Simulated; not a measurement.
Input and command of a plane-wave DFT calculation:

```yaml
crystal:
  lattice:
    - [3.017482544, 0.0, 0.0]
    - [-1.508741272, 2.6132165386, 0.0]
    - [0.0, 0.0, 7.5746360022]
  atoms:
    - { symbol: Al, position: [0.0, 0.0, 0.3175568636] }
    - { symbol: Al, position: [0.0, 0.0, 0.722049] }
    - { symbol: O, position: [0.3333333333, 0.6666666667, 0.199454] }
    - { symbol: O, position: [0.6666666667, 0.3333333333, 0.800546] }
    - { symbol: O, position: [0.0, 0.0, 0.5] }
basis:
  ecutwfc: 420
kpoints:
  mp_grid: { grid: [12, 12, 4] }
hamiltonian:
  xc: pbesol
scf:
  occupations: { method: gaussian, width: 0.05 }
output:
  forces: true
  stress: true
  eigenvalues: true
```

```bash
dft run input.yaml --threads 1 --pin off --max-ram 2560MiB --backend cpu --events-out ev --progress --plain --runs-dir out
```

Processor: Intel(R) Xeon(R) Processor @ 2.50GHz (Skylake/Cascade Lake), 1 thread, on a host shared with other jobs.

Problem. How long does it run, and how much memory does it take?

Solution. About 13 s on 1 thread of Intel(R) Xeon(R) Processor @ 2.50GHz (Skylake/Cascade Lake) (shared host), peak memory 0.38 GiB. It solves 17 bands at 69 k points (the mesh reduced by the symmetry that the task leaves, which can be less than the crystal's) with about 1165 plane waves, in 7 SCF iterations.
